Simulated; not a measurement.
# Si: In on a Si site

Computed with DFT PBEsol, scalar-relativistic, plane waves, PAW. Run with 420 eV cutoff, 3×3×3 k-mesh, Gaussian smearing of 0.02 eV, collinear spin in charge 0 alone.

Host crystal, relaxed:

```
Si
1.0
     0.00000    2.71692    2.71692
     2.71692    0.00000    2.71692
     2.71692    2.71692    0.00000
Si
2
Direct
  0.75000 0.75000 0.75000
  0.50000 0.50000 0.50000
```

Supercell of 32 atoms, rows in host cell vectors: 1 1 -3; -3 1 1; 1 1 1. Atoms relax at the host's cell from a start displaced at random by 0.06 Å near the defect, so other minima may exist. The cell is small, so energies carry finite-size errors of tenths of an eV. The host's Kohn–Sham gap is 0.46 eV. Atoms are taken from and returned to the elements' standard states. Charged cells are corrected for image charges with the computed static dielectric tensor (mean 13.3) and aligned with the host's potential at far atoms (alignment terms reach 0.32 eV; the program doubts the alignment in some charges, where it is up to 0.32 eV). No band-filling term is added, and the Fermi level counts from the host's valence band top.

Starting moments were lost in some runs.

Defect: In on a Si site at (0.750, 0.750, 0.750) of the host cell.

**Question.** What is the formation energy of the neutral defect?

**Answer.** 1.32 eV.

**Question.** Does the neutral defect carry a moment, and how do its surroundings relax?

**Answer.** It adds no moment. The nearest neighbours before are 4 Si at 2.35 Å; after relaxation the atoms near the site are 4 Si at 2.51 Å; the largest move is 0.16 Å.

**Question.** Charges 0, -1 were computed. Which is stable where in the gap?

**Answer.** Among the charges computed the stable one is 0 at the valence band top, changing to -1 at 0.23 eV. In charge 0 the cell has partly filled bands: a level of the defect may be part filled, the carrier may sit in the host's bands, or levels may cross between the k points, so transitions that involve it are doubtful. Without the alignment that the program doubts, the level (0/-1) would lie at 0.54 eV, outside the gap, so these runs don't decide whether the defect changes charge there. Levels between neighbouring charges: (0/-1) 0.23 eV.

Cost: 3 runs of about 36 core-minutes in all, on Intel Xeon Processor @ 2.50GHz (Skylake/Cascade Lake) (shared hosts).